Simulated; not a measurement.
# AlGaN2: an axial (c/a) deformation path

The task here is to estimate one member of a computed series from the others.

Method: DFT r2SCAN, scalar-relativistic, plane waves, PAW.

**The system as given**

Symmetry: P3m1, No. 156, trigonal system. The conventional cell has a = 3.145 Å, b = 3.145 Å, c = 5.097 Å, α = 90.00°, β = 90.00°, γ = 120.00°. Al (site symmetry 3m) is surrounded by 4 N at 1.89 to 1.90 Å. Around Ga (site symmetry 3m) lie 4 N at 1.93 to 1.96 Å. Around N (site symmetry 3m) lie 3 Al at 1.90 Å and 1 Ga at 1.96 Å. N (site symmetry 3m) has 1 Al at 1.89 Å and 3 Ga at 1.93 Å as nearest neighbours.

Coordinates:

```
CELL_PARAMETERS angstrom
3.14528 0.00000 0.00000
-1.57264 2.72389 0.00000
0.00000 0.00000 5.09689
ATOMIC_POSITIONS crystal
Al 0.00000 0.00000 0.99926
Ga 0.66667 0.33333 0.49717
N 0.66667 0.33333 0.11180
N 0.00000 0.00000 0.62816
```

It goes back to an entry of the Materials Project, which need not be the stable form.

No relaxation comes first: the listed cell is the starting point.

The first run:

At fixed volume and fractional coordinates, lengths along (0.000, 0.000, 1.000) are scaled against those across it; ρ is that ratio over its starting value.

The input, input.yaml:

```yaml
crystal:
  lattice:
    - [3.3203716969, 0.0, 0.0]
    - [-1.6601858484, 2.8755262395, 0.0]
    - [0.0, 0.0, 4.573529968]
  atoms:
    - { symbol: Al, position: [0.0, 0.0, 0.99926377] }
    - { symbol: Ga, position: [0.6666666667, 0.3333333333, 0.49717421] }
    - { symbol: "N", position: [0.6666666667, 0.3333333333, 0.11180364] }
    - { symbol: "N", position: [0.0, 0.0, 0.62815839] }
basis:
  ecutwfc: 500
kpoints:
  mp_grid: { grid: [12, 12, 6] }
hamiltonian:
  xc: r2scan
scf:
  occupations: { method: gaussian, width: 0.05 }
output:
  forces: true
  stress: true
  eigenvalues: true
```

Command:

```bash
$ dft run input.yaml --threads 1 --pin off --max-ram 2560MiB --backend cpu --events-out ev --progress --plain --runs-dir out
```

Steps of the session up to this table: ρ = 0.850; Point ρ = 1.200; ρ = 0.920; Point ρ = 1.100; ρ = 0.960; At ρ = 1.050; At ρ = 0.800; ρ = 1.300.

One table of the session follows, with a row left open; its other results are not shown here.

It belongs to the step «The scan collected». The scan, with free energies counted from the undisturbed cell:

| ρ | ΔE (meV/atom) | pressure (GPa) | gap on the mesh (eV) |
| --- | --- | --- | --- |
| 0.800 | 514.6 | 14.1 | 3.05 |
| 0.850 | 266.0 | 6.9 | 3.15 |
| 0.920 | 67.7 | 1.3 | 3.32 |
| 0.960 | 16.0 | -0.1 | 3.43 |
| 1.000 | 0.0 | -0.4 | 3.37 |
| 1.050 | 21.5 | 0.4 | 3.16 |
| 1.100 | ? | ? | ? |
| 1.200 | 284.3 | 8.6 | 1.78 |
| 1.300 | 568.3 | 16.9 | 0.53 |

**Question.** Estimate the row for ρ = 1.100.

Worked estimate for «ΔE (meV/atom)». A straight line through the neighbours (1.050, 21.5) and (1.200, 284.3) gives 21.5 + (284.3 − 21.5) × (1.100 − 1.050) / (1.200 − 1.050) = 109.1; a parabola fitted to 4 rows on both sides gives 87.9.

The run gave: ΔE (meV/atom): 80.6; pressure (GPa): 2.3; gap on the mesh (eV): 2.81. In «ΔE (meV/atom)» the line misses by +28.5 and the parabola by +7.3.

Cost: 8 of the runs behind this (r2SCAN single point; inputs of 4 atoms) took 13 to 17 s of wall time each (median 16 s), on one thread of Arm Neoverse V2. The hosts were shared with other jobs. The program was a development build.
